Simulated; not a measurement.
A 4-atom cell of Cs3Sb (Fm-3m) from a materials database, relaxed with r2SCAN. The symmetry is Fm-3m (No. 225, cubic); conventional cell a = 9.215 Å, 48.90 Å³ an atom. Cs is surrounded by 4 Cs at 3.99 Å and 4 Sb at 3.99 Å; Cs is surrounded by 8 Cs at 3.99 Å; Sb is surrounded by 8 Cs at 3.99 Å.

The axes x, y and z are those of this cell:
```xyz
4
Lattice="0.0000 4.6073 4.6073 4.6073 0.0000 4.6073 4.6073 4.6073 0.0000" Properties=species:S:1:pos:R:3 pbc="T T T"
Cs    6.9109    6.9109    6.9109
Cs    2.3036    2.3036    2.3036
Cs    4.6073    4.6073    4.6073
Sb    0.0000    0.0000    0.0000
```

Unstrained: With PBE the valence top lies at X and the conduction bottom at Γ, 0.752 eV higher; the smallest vertical gap, at Γ, is 1.148 eV. With r2SCAN the valence top lies at X and the conduction bottom at Γ, 1.282 eV higher; the smallest vertical gap, at X, is 1.512 eV. With HSE06 the valence top lies at X and the conduction bottom at Γ, 1.317 eV higher; the smallest vertical gap, at Γ, is 1.727 eV. Meshes: PBE 6×6×6, r2SCAN 6×6×6, HSE06 4×4×4. Strains are changes of length per length. After each strain the atoms were relaxed again with r2SCAN in this cell and within any symmetry left, so distortions that break it or need a larger cell weren't tested; points keep the names that they have in the unstrained zone. No spin polarisation and no zero-point or thermal motion.

Q: Apply biaxial -4.33 % in x and y, z held. How far does the gap move, against the unstrained cell?

A: PBE: the gap goes from 0.752 to 0.878 eV (+0.126 eV). r2SCAN: the gap goes from 1.282 to 1.160 eV (-0.122 eV). HSE06: the gap goes from 1.317 to 1.434 eV (+0.117 eV). The r2SCAN energy rises by 16.4 meV an atom.

Q: Estimate what uniaxial +2.4 % along y, other directions held does to the gap.

A: PBE: the gap goes from 0.752 to 0.655 eV (-0.097 eV). r2SCAN: the gap goes from 1.282 to 1.163 eV (-0.119 eV). HSE06: the gap goes from 1.317 to 1.205 eV (-0.112 eV). The r2SCAN energy rises by 1.0 meV an atom.

Q: Apply epitaxial -3.22 % in the xy plane, free normal strain +5.21 %. How far does the gap move, against the unstrained cell?

A: PBE: the gap goes from 0.752 to 0.637 eV (-0.115 eV); the X points, equivalent before, split by 28 meV, and the valence top lies at those like (1/2, 1/2, 0). r2SCAN: the gap goes from 1.282 to 1.036 eV (-0.246 eV); the X points, equivalent before, split by 27 meV, and the valence top lies at those like (1/2, 1/2, 0). HSE06: the gap goes from 1.317 to 1.190 eV (-0.127 eV); the X points, equivalent before, split by 37 meV, and the valence top lies at those like (1/2, 1/2, 0). The r2SCAN energy rises by 2.4 meV an atom.

Q: Apply uniaxial +5.98 % along x, other directions held. How far does the gap move, against the unstrained cell?

A: PBE: the gap goes from 0.752 to 0.507 eV (-0.245 eV); the X points, equivalent before, split by 25 meV, and the valence top lies at those like (0, 1/2, 1/2). r2SCAN: the gap goes from 1.282 to 0.981 eV (-0.301 eV); the X points, equivalent before, split by 25 meV, and the valence top lies at those like (0, 1/2, 1/2). HSE06: the gap goes from 1.317 to 1.034 eV (-0.283 eV); the X points, equivalent before, split by 32 meV, and the valence top lies at those like (0, 1/2, 1/2). The r2SCAN energy rises by 6.4 meV an atom.

Spin-orbit coupling is left out, which matters wherever the heavy atoms make up the band edges.

The meshes of the hybrids are coarse, so their gaps aren't converged to the digits shown.

Wall times with 4 atoms in the input: PBE single point (5 runs), 2 to 3.5 s each; r2SCAN single point (5 runs), 4.7 to 8.1 s each; HSE06 single point (5 runs), 1.7 to 1.9 min each. They ran on 4 threads of Arm Neoverse V1. Launch command: `dft run input.yaml --threads 4 --pin off --max-ram 4608MiB --backend cpu --events-out ev --progress --plain --runs-dir out`. Each time covers all that its run computed. The hosts were shared, so the times are rough. The program was a development build.
